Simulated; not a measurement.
## BiSe: computed properties

The calculation used an electronic-structure code, DFT PBE, scalar-relativistic, plane waves, PAW.

Cutoff 420 eV; k points 12×12×12 on the computed 2-atom cell (Γ-centred); Gaussian smearing, width 0.10 eV; no spin polarisation.

The structure is relaxed at this level of theory with its symmetry kept. Whether it is the stable form of this composition wasn't checked.

Space group Fm-3m (No. 225). a = 6.163 Å, b = 6.163 Å, c = 6.163 Å, α = 90.00°, β = 90.00°, γ = 90.00°
| atom | site | symmetry | x | y | z |
| --- | --- | --- | --- | --- | --- |
| Bi | 4a | m-3m | 0.0000 | 0.0000 | 0.0000 |
| Se | 4b | m-3m | 0.5000 | 0.0000 | 0.0000 |

- Space group: Fm-3m (No. 225)
- Volume per atom: 29.25 Å³
- Formation energy from the elements' standard states (uncorrected): -0.160 eV/atom
- Kohn–Sham band gap: none (metal)
- Density of states at the Fermi level: 1.58 states/eV per cell
- Löwdin character within 0.5 eV of the Fermi level: Bi 6p 78 %, Se 4p 14 %
- Bader charges (e): Bi (1 in the cell) 0.69, Se (1 in the cell) -0.69

Spin-orbit coupling is left out, which matters for the bands of heavy elements. Spin polarisation was left out, and a magnetic state may lie lower.

Timing: 3 timed runs behind this (inputs of 2 to 3 atoms) took 9.8 to 31 s of wall time each, on one thread of Intel Xeon Platinum 8259CL (Skylake/Cascade Lake), where recorded. Among them: PBE single point, 31 s. Some hosts were shared, and the program was a development build.
